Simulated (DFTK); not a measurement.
Wanted: the native input for a DFTK 0.8.2 run.

| Quantity | Value |
| --- | --- |
| Task | single point |
| Functional | PBE |
| Potentials or basis | dojo.nc.sr.pbe.v0_4_1.standard.upf (PBE) |
| Cutoff | 1088 eV |
| k mesh | 8 × 8 × 4 |
| Occupations | fermi-dirac, width 0.05 eV |
| Spin | no spin polarisation |
| Valence electrons | Ga 13, P 5 |
| SCF tolerance on the density | 1e-06 |

GaP:

```
Ga P
1.0
     3.84172    0.00000    0.00000
    -1.92086    3.32703    0.00000
     0.00000    0.00000    6.33293
Ga P
2 2
Direct
  0.33333 0.66667 0.00005
  0.66667 0.33333 0.50005
  0.33333 0.66667 0.37395
  0.66667 0.33333 0.87395
```

Measurements of this composition are mostly on another form, of space group No. 216.

These files were run (other wordings do the same):

run.jl

```julia
using DFTK
using PseudoPotentialData
using Unitful, UnitfulAtomic
using LinearAlgebra, Printf
include("save.jl")
disable_threading()

# lattice vectors are the columns
lattice = austrip(1u"Å") * [  3.8417188846  -1.9208594423            0.0;
                      0.0   3.3270261483            0.0;
                      0.0            0.0     6.33293273]
symbols   = [:Ga, :Ga, :P, :P]
positions = [[0.3333333333, 0.6666666667, 0.00005449],
             [0.6666666667, 0.3333333333, 0.50005449],
             [0.3333333333, 0.6666666667, 0.37394551],
             [0.6666666667, 0.3333333333, 0.87394551]]
pseudopotentials = PseudoFamily("dojo.nc.sr.pbe.v0_4_1.standard.upf")
elements = Dict(s => ElementPsp(s, pseudopotentials) for s in unique(symbols))
atoms    = [elements[s] for s in symbols]

build_model(lattice, positions; symmetries=true) =
    model_DFT(lattice, atoms, positions;
              functionals=PBE(),
              temperature=austrip(0.05u"eV"),
              smearing=Smearing.FermiDirac(),
              symmetries)
Ecut  = 40.0  # hartree
kgrid = [8, 8, 4]
tol   = 1e-6
to_GPa = ustrip(uconvert(u"GPa", 1u"hartree/bohr^3"))

model = build_model(lattice, positions)
basis = PlaneWaveBasis(model; Ecut, kgrid)
display(basis)
scfres = self_consistent_field(basis;
                               tol,
                               nbandsalg=AdaptiveBands(model; n_bands_converge=23))
display(scfres.energies)
@printf "Fermi level: %.6f eV\n" ustrip(auconvert(u"eV", something(scfres.εF, NaN)))
forces = compute_forces_cart(scfres)
println("Forces (eV/Å)")
for (s, f) in zip(symbols, forces)
    @printf "%-3s %12.6f %12.6f %12.6f\n" s ustrip.(auconvert.(u"eV/Å", f))...
end
stress = compute_stresses_cart(scfres)
println("Stress (GPa)")
display(round.(stress * to_GPa; digits=4))
println("Levels at the first k-point (eV): ", round.(ustrip.(auconvert.(u"eV", scfres.eigenvalues[1][1:scfres.n_bands_converge])); digits=4))
save_scf!(scfres; forces, stress)
```

Potentials or basis: dojo.nc.sr.pbe.v0_4_1.standard.upf (PBE).

Run with:

```bash
$ julia --threads=1 run.jl  # save.jl only writes the numbers to a file and isn't shown; printed stress counts tension as positive; times include loading and compiling
```

Results of the run:

- Pressure: 2.6 GPa
- Largest force: 0.004 eV/Å
- Band gap on the k mesh: 1.37 eV, direct

Run time: 5.8 min on 1 thread of Intel(R) Xeon(R) Platinum 8375C CPU @ 2.90GHz (Ice Lake), with other jobs on the host, peak memory 3 GiB.
